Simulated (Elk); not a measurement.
**CdSe at several volumes, all electrons**

```
Cd Se
1.0
     4.34609    0.00000    0.00000
    -2.17304    3.76382    0.00000
     0.00000    0.00000    7.08984
Cd Se
2 2
Direct
  0.66667 0.33333 0.49995
  0.33333 0.66667 0.99995
  0.66667 0.33333 0.87591
  0.33333 0.66667 0.37591
```

Atom numbers follow the list: Cd1, Cd2, Se3, Se4.

The cell is the one relaxed in the Materials Project (mp-1070), not relaxed further here; entries there can be hypothetical.

These are results of DFT, PBE, all-electron APW+lo, Dirac cores, scalar-relativistic bands (Elk 11.2.3 with local patches), not measurements.

Numerical set-up: a Γ-centred 6×6×4 k mesh, Fermi–Dirac smearing of 0.0136 eV, R·Kmax = 8 on the mean sphere radius, lmax = 10, no spin polarisation; no run of a second program bears this one out, and levels, gaps and moments can depend on Elk's basis and start.

Sphere radii are held at Cd 2.40, Se 2.22 bohr in all runs.

```json
{"run": "V/V(cell) = 0.94", "gap on the k mesh (eV)": "?", "sphere charge Cd1 (e)": "46.240", "Vzz Cd1 (10²¹ V/m²)": "0.28", "sphere charge Se3 (e)": "32.013", "Vzz Se3 (10²¹ V/m²)": "0.28"}
{"run": "V/V(cell) = 0.96", "gap on the k mesh (eV)": "0.68", "sphere charge Cd1 (e)": "46.224", "Vzz Cd1 (10²¹ V/m²)": "0.28", "sphere charge Se3 (e)": "31.999", "Vzz Se3 (10²¹ V/m²)": "0.26"}
{"run": "V/V(cell) = 0.98", "gap on the k mesh (eV)": "0.64", "sphere charge Cd1 (e)": "46.209", "Vzz Cd1 (10²¹ V/m²)": "0.27", "sphere charge Se3 (e)": "31.987", "Vzz Se3 (10²¹ V/m²)": "0.25"}
{"run": "V/V(cell) = 0.99", "gap on the k mesh (eV)": "0.61", "sphere charge Cd1 (e)": "46.202", "Vzz Cd1 (10²¹ V/m²)": "0.27", "sphere charge Se3 (e)": "31.981", "Vzz Se3 (10²¹ V/m²)": "0.24"}
{"run": "V/V(cell) = 1", "gap on the k mesh (eV)": "0.59", "sphere charge Cd1 (e)": "46.195", "Vzz Cd1 (10²¹ V/m²)": "0.27", "sphere charge Se3 (e)": "31.975", "Vzz Se3 (10²¹ V/m²)": "0.23"}
{"run": "V/V(cell) = 1.01", "gap on the k mesh (eV)": "0.57", "sphere charge Cd1 (e)": "46.189", "Vzz Cd1 (10²¹ V/m²)": "0.27", "sphere charge Se3 (e)": "31.969", "Vzz Se3 (10²¹ V/m²)": "0.23"}
{"run": "V/V(cell) = 1.02", "gap on the k mesh (eV)": "0.55", "sphere charge Cd1 (e)": "46.182", "Vzz Cd1 (10²¹ V/m²)": "0.26", "sphere charge Se3 (e)": "31.963", "Vzz Se3 (10²¹ V/m²)": "0.22"}
{"run": "V/V(cell) = 1.04", "gap on the k mesh (eV)": "?", "sphere charge Cd1 (e)": "46.170", "Vzz Cd1 (10²¹ V/m²)": "0.26", "sphere charge Se3 (e)": "31.953", "Vzz Se3 (10²¹ V/m²)": "0.21"}
{"run": "V/V(cell) = 1.06", "gap on the k mesh (eV)": "?", "sphere charge Cd1 (e)": "46.159", "Vzz Cd1 (10²¹ V/m²)": "0.25", "sphere charge Se3 (e)": "31.942", "Vzz Se3 (10²¹ V/m²)": "0.19"}
```

Problem. What belongs in the row "V/V(cell) = 0.94", column "gap on the k mesh (eV)"?

Solution. 0.73.

Problem. What belongs in the row "V/V(cell) = 1.04", column "gap on the k mesh (eV)"?

Solution. 0.51.

Problem. Give the missing entry: row "V/V(cell) = 1.06", column "gap on the k mesh (eV)".

Solution. 0.46.

Timing: 9 timed runs behind this (inputs of 4 atoms) needed 2.9 to 6.5 min of wall time each (median 3.9 min), on one thread of various Arm Neoverse and Intel Xeon processors. Launch command: `OMP_NUM_THREADS=1 elk`. The hosts were shared with other jobs, which can slow a run.
